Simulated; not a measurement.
Ti₃AlC: strain energy, fitted

Ti₃AlC, Pm-3m, a = 4.179 Å. The structure is a Materials Project entry; whether it is the stable form wasn't checked. The program: PBE, PAW, 420 eV, Γ-centred 8×8×8 mesh on 5 atoms, Gaussian smearing 0.10 eV; no spin polarisation. Series: equal strain along all axes, cell held, atoms fixed by symmetry; x is the strain in per cent. y is the free energy over the unstrained cell, V0 = 14.595 Å³/atom.

```
x (%) y (meV/atom)
 -3.0             ?
 -2.0         26.66
 -1.0          6.46
  0.0          0.00
  1.0          6.07
  2.0         23.60
  3.0         51.55
```

**Question.** Fit y = c2 x² + c3 x³ to the other rows, turn c2 into a modulus, and predict the missing energy.

**Answer.** Least squares on the rows shown. y = 6.2868 x² − 0.18710 x³. In eV per unit strain² c2 is 62.87; the stiffness is B for this strain (E = 9/2 B V0 ε², shape held): 2 × 62.87 × 160.2 / (9 × 14.595) = 153 GPa. At x = -3.0 the fit asked for gives 61.63 meV/atom. The run gave 61.87 meV/atom, so the fit is 0.24 meV/atom too low, 0.39 % of the span of the series, against an rms of 0.03 meV/atom on the fitted rows. The row lies outside the fitted range. With a term in x⁴ added, a fit to the same known rows predicts 61.89 meV/atom, so most of the miss is curvature that the known rows already hold.

Time and hardware: 7 of the runs behind this (PBE single point; inputs of 5 atoms) needed 3.9 to 7.2 s of wall time each (median 4.8 s), on one thread of Intel Xeon at 2.7 GHz. Launch command: `dft run input.yaml --threads 1 --pin off --max-ram 2560MiB --backend cpu --events-out ev --progress --plain --runs-dir out`. The hosts were shared, so the times are rough. The program was a development build.
